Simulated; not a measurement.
## Li6TeO6: do the settings matter for the field gradients?

Cell: a COD entry.

Space group R-3:H (No. 148); a = 7.9199, c = 6.9644 Å, γ = 120.00°.

```
site  Wyckoff  site symmetry       x       y       z
  Li      18f              1  0.2669  0.2367  0.3243
  Te       3a            -3.  0.0000  0.0000  0.0000
   O      18f              1  0.4441  0.1727  0.4925
```

One atom of each set is listed; the run and its k-mesh use a cell of 13 atoms with edges of 5.13, 5.13, 5.13 Å.

Reference run. All values are calculated (DFT, PBE, plane waves and PAW, scalar-relativistic, 420 eV cutoff, Γ-centred 5×5×5 k-points, Fermi–Dirac smearing 0.02 eV), not measured.

Question: The input is changed as follows: `scf.algorithm`: not typed → direct_min. What happens to V_zz (10²¹ V/m²) and η?

Answer: 

| site | V_zz reference | η reference | V_zz changed | η changed |
| --- | --- | --- | --- | --- |
| Li | -0.18 | 0.21 | -0.18 | 0.21 |
| Te | 0.65 | 0.00 | 0.65 | 0.00 |
| O | 10.15 | 0.10 | 10.15 | 0.10 |

All printed values agree. Mixing, solver and start steer the path to self-consistency, not the state that is reached here. SCF iterations: 7 and 6.

On the reference run: At this cell the principal stresses reach 5 GPa in size with PBE, which can matter for small gradients. The largest force is 0.7 eV/Å, so the atoms aren't at the calculated equilibrium and relaxing them would move these values. Without spin–orbit coupling the gradients at and beside Te can be off by some per cent, at some sites by more. With these PAW files V_zz is typically within 2 to 3 % of all-electron values, but misses above 10 % occur on Li.

Of two timed runs behind this (inputs of 13 atoms), the shorter needed 11 s of wall time and the longer 42 s, on one thread of Intel Xeon Platinum 8488C (Sapphire Rapids). Launch command: `dft run input.yaml --threads 1 --pin off --max-ram 2560MiB --backend cpu --events-out ev --progress --plain --runs-dir out`. The hosts were shared with other jobs. The program was a development build.
